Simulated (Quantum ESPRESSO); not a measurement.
## ScIn3 under changes of volume

One of the cells (22.179 Å³/atom); the others are scaled copies at fixed shape and fractional positions:

```
In Sc
1.0
     4.46000    0.00000    0.00000
     0.00000    4.46000    0.00000
     0.00000    0.00000    4.46000
In Sc
3 1
Direct
  0.50000 0.50000 0.00000
  0.50000 0.00000 0.50000
  0.00000 0.50000 0.50000
  0.00000 0.00000 0.00000
```

```yaml
Program: Quantum ESPRESSO 7.5
Functional: PBE
Potentials_or_basis: SSSP 1.3 efficiency PBE
Cutoff: 816 eV
Density_cutoff: 5987 eV
k_mesh: 6 × 6 × 6
Occupations: fermi-dirac, width 0.05 eV
Spin: no spin polarisation
```

```csv
volume (Å³/atom),energy over the lowest point (meV/atom),pressure (GPa)
20.848,60.10,8.5
21.292,38.89,6.5
21.736,22.77,4.8
22.179,11.29,3.3
22.623,?,?
23.066,0.30,0.6
23.510,0.00,-0.5
```

Problem. What does the run at 22.623 Å³/atom give?

Solution. Energy over the lowest point 3.94 meV/atom; pressure 1.9 GPa.

Worked out: A Birch-Murnaghan fit of order 3 (a polynomial in V^(-2/3)) to the other rows has its minimum at 23.33 Å³/atom with B0 = V·E''(V) = 60 GPa and B' = 4.5. It gives 3.93 meV/atom at 22.623 Å³/atom, against the run's 3.94, and -dE/dV = 2.0 GPa, against 1.9.

Energies are extrapolated to zero smearing.

Run times: 7 timed runs behind this (PBE single point; inputs of 4 atoms) took 72 to 86 s of wall time each (median 77 s), on one thread of Arm Neoverse V1. Launch command: `OMP_NUM_THREADS=1 pw.x -in pw.in > pw.out`. The hosts were shared with other jobs.
